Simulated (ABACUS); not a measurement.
# BeSe (F-43m) in ABACUS: convergence with k mesh

Aim: find how far k mesh must go before the results for BeSe settle, at PBE. This setting moves, with any that are tied to it; all else stays.

Program: ABACUS 3.10.1. These are calculated values, not measurements. Logs are shortened: lines on timing, memory, paths and dates and some standing lists are left out, and cuts for length are marked.

### Step 1. Starting point

The structure is cubic, space group F-43m (No. 216). The conventional cell has a = 5.070 Å, b = 5.070 Å, c = 5.070 Å, α = 90.00°, β = 90.00°, γ = 90.00°. Se (site symmetry -43m) has 4 Be at 2.20 Å as nearest neighbours. Around Be (site symmetry -43m) lie 4 Se at 2.20 Å.

### Step 2. With k mesh 1 × 1 × 1

Input file INPUT:

```
INPUT_PARAMETERS
suffix              BeSe
calculation         scf
basis_type          lcao
pseudo_dir          ./
orbital_dir         ./
symmetry            1
dft_functional      pbe
ecutwfc             106
pseudo_rcut         7
nspin               1
nbands              18
ks_solver           genelpa
smearing_method     mp
smearing_sigma      0.00734986
scf_thr             1e-07
scf_nmax            100
mixing_type         broyden
mixing_beta         0.7
cal_force           1
cal_stress          1
out_mul             1
```

Input file STRU:

```
ATOMIC_SPECIES
Se 78.9710 Se.upf
Be 9.0122 Be.upf

NUMERICAL_ORBITAL
Se_confined-atom_7au_3s3p2d.orb
Be_confined-atom_7au_3s1p.orb

LATTICE_CONSTANT
1.8897261246

LATTICE_VECTORS
0.0000000000 2.5350000000 2.5350000000
2.5350000000 0.0000000000 2.5350000000
2.5350000000 2.5350000000 0.0000000000

ATOMIC_POSITIONS
Direct

Se
0.0
1
0.7500000000 0.7500000000 0.7500000000 1 1 1

Be
0.0
1
0.0000000000 0.0000000000 0.0000000000 1 1 1
```

Input file KPT:

```
K_POINTS
0
Gamma
1 1 1 0 0 0
```

Potentials or basis: PseudoDojo NC SR 0.5 PBE stringent, DZP LCAO (the cutoffs set its grid).

On the command line:

```console
OMP_NUM_THREADS=1 mpirun -np 4 abacus > log
```

Run time: 6.8 s. Hardware: 4 MPI ranks of Intel Xeon Platinum 8259CL at 2.50GHz (Skylake/Cascade Lake), shared host; peak memory 0.36 GiB.

Results:

- Free energy: -9573.9369 eV
- Pressure: 92.8 GPa
- Band gap on the k mesh: 4.09 eV, direct
- Mulliken charges: Se -0.95; Be +0.95 e

### Step 3. With k mesh 2 × 2 × 2

INPUT is that of step 2.

STRU is that of step 2.

Input file KPT:

```
K_POINTS
0
Gamma
2 2 2 0 0 0
```

Potentials or basis: PseudoDojo NC SR 0.5 PBE stringent, DZP LCAO (the cutoffs set its grid).

On the command line:

```console
OMP_NUM_THREADS=1 mpirun -np 4 abacus > log
```

Run time: 7.1 s. Hardware: 4 MPI ranks of Intel Xeon Platinum 8259CL at 2.50GHz (Skylake/Cascade Lake), shared host; peak memory 0.36 GiB.

Results:

```yaml
Free_energy: -9588.6952 eV
Pressure: 18.2 GPa
Band_gap_on_the_k_mesh: 2.87 eV, indirect (least direct gap 4.63 eV)
Mulliken_charges: Se -0.19; Be +0.19 e
```

### Step 4. With k mesh 3 × 3 × 3

INPUT is that of step 3.

STRU is that of step 3.

Input file KPT:

```
K_POINTS
0
Gamma
3 3 3 0 0 0
```

On the command line:

```console
OMP_NUM_THREADS=1 mpirun -np 4 abacus > log
```

Wall time 7.4 s (4 MPI ranks of Intel Xeon Platinum 8259CL at 2.50GHz (Skylake/Cascade Lake), shared host); peak memory 0.36 GiB.

What came out:

```
Free energy            : -9590.1604 eV
Pressure               : 9.3 GPa
Band gap on the k mesh : 3.21 eV, indirect (least direct gap 4.66 eV)
Mulliken charges       : Se -0.14; Be +0.14 e
```

### Step 5. With k mesh 4 × 4 × 4

INPUT is that of step 4.

STRU is that of step 4.

Input file KPT:

```
K_POINTS
0
Gamma
4 4 4 0 0 0
```

On the command line:

```console
OMP_NUM_THREADS=1 mpirun -np 4 abacus > log
```

Wall time 7.3 s (4 MPI ranks of Intel Xeon Platinum 8259CL at 2.50GHz (Skylake/Cascade Lake), shared host); peak memory 0.36 GiB.

Results:

```
Free energy            : -9590.4032 eV
Pressure               : 7.7 GPa
Band gap on the k mesh : 3.02 eV, indirect (least direct gap 4.67 eV)
Mulliken charges       : Se -0.13; Be +0.13 e
```

### Step 6. With k mesh 6 × 6 × 6

INPUT is that of step 5.

STRU is that of step 5.

Input file KPT:

```
K_POINTS
0
Gamma
6 6 6 0 0 0
```

Potentials or basis: PseudoDojo NC SR 0.5 PBE stringent, DZP LCAO (the cutoffs set its grid).

On the command line:

```console
OMP_NUM_THREADS=1 mpirun -np 4 abacus > log
```

It took 7.9 s on 4 MPI ranks of Intel Xeon Platinum 8259CL at 2.50GHz (Skylake/Cascade Lake), shared host; peak memory 0.36 GiB.

It converged, with:

| Quantity | Value |
| --- | --- |
| Free energy | -9590.4688 eV |
| Pressure | 7.2 GPa |
| Band gap on the k mesh | 3.03 eV, indirect (least direct gap 4.68 eV) |
| Mulliken charges | Se -0.12; Be +0.12 e |

### Step 7. With k mesh 7 × 7 × 7

INPUT is that of step 6.

STRU is that of step 6.

Input file KPT:

```
K_POINTS
0
Gamma
7 7 7 0 0 0
```

On the command line:

```console
OMP_NUM_THREADS=1 mpirun -np 4 abacus > log
```

Wall time 7.4 s (4 MPI ranks of Intel Xeon Platinum 8259CL at 2.50GHz (Skylake/Cascade Lake), shared host); peak memory 0.36 GiB.

The run converged. Its results:

| Item | Value |
| --- | --- |
| Free energy | -9590.4722 eV |
| Pressure | 7.2 GPa |
| Band gap on the k mesh | 3.01 eV, indirect (least direct gap 4.68 eV) |
| Mulliken charges | Se -0.12; Be +0.12 e |

### Step 8. With k mesh 8 × 8 × 8

INPUT is that of step 7.

STRU is that of step 7.

Input file KPT:

```
K_POINTS
0
Gamma
8 8 8 0 0 0
```

On the command line:

```console
OMP_NUM_THREADS=1 mpirun -np 4 abacus > log
```

It took 7.9 s on 4 MPI ranks of Intel Xeon Platinum 8259CL at 2.50GHz (Skylake/Cascade Lake), shared host; peak memory 0.36 GiB.

The run converged. Its results:

```yaml
Free_energy: -9590.4732 eV
Pressure: 7.1 GPa
Band_gap_on_the_k_mesh: 3.03 eV, indirect (least direct gap 4.68 eV)
Mulliken_charges: Se -0.12; Be +0.12 e
```

### Step 9. With k mesh 10 × 10 × 10

INPUT is that of step 8.

STRU is that of step 8.

Input file KPT:

```
K_POINTS
0
Gamma
10 10 10 0 0 0
```

Potentials or basis: PseudoDojo NC SR 0.5 PBE stringent, DZP LCAO (the cutoffs set its grid).

On the command line:

```console
OMP_NUM_THREADS=1 mpirun -np 4 abacus > log
```

Run time: 8.2 s. Hardware: 4 MPI ranks of Intel Xeon Platinum 8259CL at 2.50GHz (Skylake/Cascade Lake), shared host; peak memory 0.36 GiB.

The run converged. Its results:

```
Free energy            : -9590.4736 eV
Pressure               : 7.1 GPa
Band gap on the k mesh : 3.03 eV, indirect (least direct gap 4.68 eV)
Mulliken charges       : Se -0.12; Be +0.12 e
```

### Step 10. With k mesh 12 × 12 × 12

INPUT is that of step 9.

STRU is that of step 9.

Input file KPT:

```
K_POINTS
0
Gamma
12 12 12 0 0 0
```

Potentials or basis: PseudoDojo NC SR 0.5 PBE stringent, DZP LCAO (the cutoffs set its grid).

On the command line:

```console
OMP_NUM_THREADS=1 mpirun -np 4 abacus > log
```

running log:

```text
ABACUS v3.10.1

               Atomic-orbital Based Ab-initio Computation at UStc

 ------------------------------------------------------------------------------------

 READING GENERAL INFORMATION
                           global_out_dir = OUT.BeSe/
                           global_in_card = INPUT
                               pseudo_dir = ./
[... 8 lines left out ...]

 READING ATOM TYPE 1
                               atom label = Se
                      L=0, number of zeta = 3
                      L=1, number of zeta = 3
                      L=2, number of zeta = 2
             number of atom for this type = 1

 READING ATOM TYPE 2
                               atom label = Be
                      L=0, number of zeta = 3
                      L=1, number of zeta = 1
             number of atom for this type = 1

                        TOTAL ATOM NUMBER = 2
DIRECT COORDINATES
    atom                   x                   y                   z     mag                  vx                  vy                  vz
taud_Se1            0.7500000000        0.7500000000        0.7500000000  0.0000        0.0000000000        0.0000000000        0.0000000000
taud_Be1            0.0000000000        0.0000000000        0.0000000000  0.0000        0.0000000000        0.0000000000        0.0000000000

                          Volume (Bohr^3) = 219.867
                             Volume (A^3) = 32.5809

 Lattice vectors: (Cartesian coordinate: in unit of a_0)
                   +0              +2.535              +2.535
               +2.535                  +0              +2.535
               +2.535              +2.535                  +0
 Reciprocal vectors: (Cartesian coordinate: in unit of 2 pi/a_0)
            -0.197239           +0.197239           +0.197239
            +0.197239           -0.197239           +0.197239
            +0.197239           +0.197239           -0.197239
 The esolver type has been set to : ksdft_lcao

                PAO radial cut off (Bohr) = 7

 Read in pseudopotential file is Se.upf
                     pseudopotential type = NC
          exchange-correlation functional = PBE
                 nonlocal core correction = 1
                        valence electrons = 24
                                     lmax = 2
                           number of zeta = 5
                     number of projectors = 6
                           L of projector = 0
                           L of projector = 0
                           L of projector = 1
                           L of projector = 1
                           L of projector = 2
                           L of projector = 2
                PAO radial cut off (Bohr) = 7

 Read in pseudopotential file is Be.upf
                     pseudopotential type = NC
          exchange-correlation functional = PBE
                 nonlocal core correction = 0
                        valence electrons = 4
                                     lmax = 1
[... 177 lines left out ...]
 --------------- sum -------------------
        4            397           5209

 SET NONLOCAL PSEUDOPOTENTIAL PROJECTORS
[... 6 lines left out ...]

 SETUP SEARCHING RADIUS FOR PROGRAM TO SEARCH ADJACENT ATOMS
                  longest orb rcut (Bohr) = 7
   longest nonlocal projector rcut (Bohr) = 1.66
                     search radius (Bohr) = 17.3
              searching radius is (Bohr)) = 17.3
         searching radius unit is (Bohr)) = 1.89
                         PeriodicBoundary = 1
                        Radius(unit:lat0) = 9.17
                                   glayer = [ 5, 5, 5 ]
                             glayer_minus = [ 4, 4, 4 ]

Find the coordinate range of the input atom(unit:lat0).
                                  min_tau = [ -20.3, -20.3, -20.3 ]
                                  max_tau = [ 24.1, 24.1, 24.1 ]
                                BoxNumber = [ 9, 9, 9 ]

 SETUP EXTENDED REAL SPACE GRID FOR GRID INTEGRATION
                          real space grid = [ 45, 45, 45 ]
                 big cell numbers in grid = [ 15, 15, 15 ]
             meshcell numbers in big cell = [ 3, 3, 3 ]
                        extended fft grid = [ 19, 19, 19 ]
                dimension of extened grid = [ 54, 54, 54 ]
                            UnitCellTotal = 125
              Atom number in sub-FFT-grid = 2
    Local orbitals number in sub-FFT-grid = 28
                                ParaV.nnr = 14758
                                 init_chg = atomic

 LCAO ALGORITHM --------------- ION=   1  ELEC=   1--------------------------------

 Density error is 0.0277909064768
----------------------------------------------------------
     Energy           Rydberg                 eV
----------------------------------------------------------
 E_KohnSham     -704.8860300535      -9590.4664493263
 E_Harris       -703.4474297700      -9570.8932883267
 E_Fermi        0.7664532330         10.4281312189
----------------------------------------------------------
[... 80 lines left out ...]
 Density error is 1.14441853747e-08
----------------------------------------------------------
     Energy           Rydberg                 eV
----------------------------------------------------------
 E_KohnSham     -704.8865554063      -9590.4735971177
 E_KS(sigma->0) -704.8865554063      -9590.4735971177
 E_Harris       -704.8865538071      -9590.4735753599
 E_band         -129.4185181733      -1760.8292738740
 E_one_elec     -630.0661226198      -8572.4893843953
 E_Hartree      287.3749720123       3909.9370819576
 E_xc           -62.8282654015       -854.8224049166
 E_Ewald        -299.3671393973      -4073.0988897634
 E_entropy(-TS) 0.0000000000         0.0000000000
 E_descf        0.0000000000         0.0000000000
 E_exx          0.0000000000         0.0000000000
 E_Fermi        0.7988686736         10.8691659143
----------------------------------------------------------

 charge density convergence is achieved
 final etot is -9590.4735971 eV
 EFERMI = 10.869165914 eV

 STATE ENERGY(eV) AND OCCUPATIONS    NSPIN == 1
 1/72 kpoint (Cartesian) = 0.0000 0.0000 0.0000 (1008 pws)
       1       -198.370     0.00115741
       2       -137.859     0.00115741
       3       -137.859     0.00115741
       4       -137.859     0.00115741
       5       -91.2370     0.00115741
       6       -38.0603     0.00115741
[... 98 lines left out ...]
       5       -91.2370     0.00925926
       6       -38.0597     0.00925926
[... 10 lines left out ...]
      17        14.8298   -1.43165e-88
      18        20.1475   -3.35387e-88

[... levels at 66 further k points ...]

 correction force for each atom along direction 1 is 0.0526637
 correction force for each atom along direction 2 is 0.0232877
 correction force for each atom along direction 3 is 0.0257008
------------------------------------------------------------------------------------------
 TOTAL-FORCE (eV/Angstrom)
------------------------------------------------------------------------------------------
                       Se1         0.0000000000         0.0000000000         0.0000000000
                       Be1         0.0000000000         0.0000000000         0.0000000000
------------------------------------------------------------------------------------------

----------------------------------------------------------------
 TOTAL-STRESS (KBAR)
----------------------------------------------------------------
        71.4321761732         0.0000000000        -0.0000000000
         0.0000000000        71.4321761732         0.0000000000
         0.0000000000         0.0000000000        71.4321761732
----------------------------------------------------------------
 TOTAL-PRESSURE: 71.432176 KBAR

 --------------------------------------------
 !FINAL_ETOT_IS -9590.4735971177415195 eV
 --------------------------------------------
```

stdout:

```text
ABACUS v3.10.1

               Atomic-orbital Based Ab-initio Computation at UStc

%%%%%%%%%%%%%%%%%%%%%%%%%%%%%%%%%%%%%%%%%%%%%%%%%%%%%%%%%%%%%%%%%%%%%%%%%%%%%%%%%%%%%%%%%%%%%%%%%%%%%%%%%
 Warning: the number of valence electrons in pseudopotential > 6 for Se: [Ar] 3d10 4s2 4p4
[... 36 lines left out ...]
 TOTAL-STRESS (KBAR)
----------------------------------------------------------------
        71.4321761732         0.0000000000        -0.0000000000
         0.0000000000        71.4321761732         0.0000000000
         0.0000000000         0.0000000000        71.4321761732
----------------------------------------------------------------
 TOTAL-PRESSURE: 71.432176 KBAR
```

Run time: 8.8 s. Hardware: 4 MPI ranks of Intel Xeon Platinum 8259CL at 2.50GHz (Skylake/Cascade Lake), shared host; peak memory 0.36 GiB.

Results:

| Property | Result |
| --- | --- |
| Free energy | -9590.4736 eV |
| Pressure | 7.1 GPa |
| Band gap on the k mesh | 3.02 eV, indirect (least direct gap 4.68 eV) |
| Mulliken charges | Se -0.12; Be +0.12 e |

### Step 11. The series at a glance

| k mesh | energy less the tightest run, at zero smearing (meV/atom) | pressure (GPa) | gap on the mesh (eV) | SCF cycles | CPU time (s) |
| --- | --- | --- | --- | --- | --- |
| 1 × 1 × 1 | 8268.35 | 92.75 | 4.090 | 9 | 27 |
| 2 × 2 × 2 | 889.22 | 18.17 | 2.865 | 9 | 28 |
| 3 × 3 × 3 | 156.50 | 9.29 | 3.206 | 9 | 30 |
| 4 × 4 × 4 | 35.20 | 7.72 | 3.018 | 9 | 29 |
| 6 × 6 × 6 | 2.41 | 7.19 | 3.030 | 9 | 31 |
| 7 × 7 × 7 | 0.70 | 7.16 | 3.010 | 9 | 30 |
| 8 × 8 × 8 | 0.21 | 7.15 | 3.031 | 9 | 32 |
| 10 × 10 × 10 | 0.02 | 7.14 | 3.032 | 9 | 32 |
| 12 × 12 × 12 | 0.00 | 7.14 | 3.018 | 9 | 35 |

Against the tightest run, the energy stays within 1 meV/atom from 7 × 7 × 7 on; the pressure stays within 0.1 GPa from 6 × 6 × 6 on. Not settled before the last step: the gap on the mesh (to 0.01 eV). Meshes of other sizes hit other points, so gaps and Fermi surfaces needn't settle smoothly. The tightest run that finished is the yardstick and may itself not be fully converged.

Caveats: the atomic orbitals were generated for these runs and aren't a published set; the basis of atomic orbitals isn't converged, which shifts pressures, moduli and gaps.
